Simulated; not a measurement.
A run of the program is set up as follows.

input.yaml

```yaml
crystal:
  lattice:
    - [3.63966418, 0.0, 0.0]
    - [-1.81983209, 3.1520416411, 0.0]
    - [0.0, 0.0, 6.05556247]
  atoms:
    - { symbol: Hf, position: [0.0, 0.0, 0.0] }
    - { symbol: S, position: [0.3333333333, 0.6666666667, 0.23604795] }
    - { symbol: S, position: [0.6666666667, 0.3333333333, 0.76395205] }
hamiltonian:
  xc: lda
  pseudopotentials: { kind: paw }
kpoints:
  mp_grid: { grid: [8, 8, 5] }
  band_path:
    path:
      - [[0.0, 0.0, 0.0], [0.5, 0.0, 0.0], [0.3333333333, 0.3333333333, 0.0], [0.0, 0.0, 0.0], [0.0, 0.0, 0.5], [0.5, 0.0, 0.5], [0.3333333333, 0.3333333333, 0.5], [0.0, 0.0, 0.5]]
      - [[0.5, 0.0, 0.5], [0.5, 0.0, 0.0]]
      - [[0.3333333333, 0.3333333333, 0.0], [0.3333333333, 0.3333333333, 0.5]]
    npoints: 14
scf:
  occupations: { method: fermi_dirac, width: 0.05 }
  n_extra_bands: 7
output:
  forces: true
  stress: true
  eigenvalues: true
  fatbands: false
```

Potentials or basis: built-in PAW.

Launch:

```sh
$ dft run input.yaml --threads 2 --pin off --max-ram 5632MiB --backend cpu --events-out ev --progress --plain --runs-dir out
```

(1) Estimate the pressure.

(2) What does it give for the band gap on the k mesh?

## Answers

(1) -3.9 GPa.

(2) 1.04 eV, indirect (least direct gap 1.76 eV).

Caveat: spin-orbit coupling is left out, which moves the levels of the heavy elements; the PAW data sets come from PBE, with cores solved anew for the run's functional, which leaves a small shift of forces and pressure.

**What was measured.**

“Stress-Tuned Optical Transitions in Layered 1T-MX2 (M=Hf, Zr, Sn; X=S, Se) Crystals”, 2022, pmc:9565717 quotes, for a bulk crystal of HfS2: band gap 1.96 eV (indirect).

A measured gap of HfS2 is 1.96 eV (indirect; quoted in “Stress-Tuned Optical Transitions in Layered 1T-MX2 (M=Hf, Zr, Sn; X=S, Se) Crystals”, 2022, pmc:9565717); the calculated 1.02 eV misses it by -0.94 eV. Spin-orbit coupling on Hf is left out. The value is that of LDA, without temperature or zero-point motion. Semilocal functionals fall short of measured gaps as a rule. The cell is a database's relaxed one, not the measured one, which moves gaps too.

Time and hardware: the LDA band structure behind this (3 atoms in its input) took 9 s (wall time) on 2 threads of Intel Xeon at 2.5 GHz (Skylake/Cascade Lake), with a peak memory of 0.4 GiB. The host was shared with other jobs. The program was a development build.
